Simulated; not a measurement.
# FeNi3 (Awaruite): the effect of functional

FeNi3 (Awaruite):

```
CELL_PARAMETERS angstrom
3.54500 0.00000 0.00000
0.00000 3.54500 0.00000
0.00000 0.00000 3.54500
ATOMIC_POSITIONS crystal
Ni 0.50000 0.50000 0.00000
Ni 0.50000 0.00000 0.50000
Ni 0.00000 0.50000 0.50000
Fe 0.00000 0.00000 0.00000
```

Alike in all runs:

| Item | Value |
| --- | --- |
| Program | unnamed code |
| Task | band structure |
| Potentials or basis | all-electron LAPW, scalar-relativistic |
| Cutoff | 282 eV (chosen from the basis error) |
| Basis error allowed | 0.002 eV/atom |
| k mesh | 8 × 8 × 8 |
| Occupations | fermi-dirac, width 0.05 eV |
| Spin | collinear spin, ferromagnetic start |
| Starting moments | [1.0, 1.0, 1.0, 3.0] μB |

```tsv
functional	pressure (GPa)	moment (μB)
PBEsol	-9.4	4.88
LDA	?	?
r2SCAN	-5.4	5.33
```

**Question.** What does the run with functional LDA give?

**Answer.** Pressure -17.2 GPa; moment 4.69 μB.

Runs at the PBE level aren't shown here.

Wall time of the runs with 4 atoms in the input: PBEsol band structure, 24 s; LDA band structure, 30 s; r2SCAN band structure, 40 s. They ran on 4 threads of Intel Xeon Platinum 8259CL (Skylake/Cascade Lake). Each time covers all that its run computed. The hosts were shared, and the program was a development build.
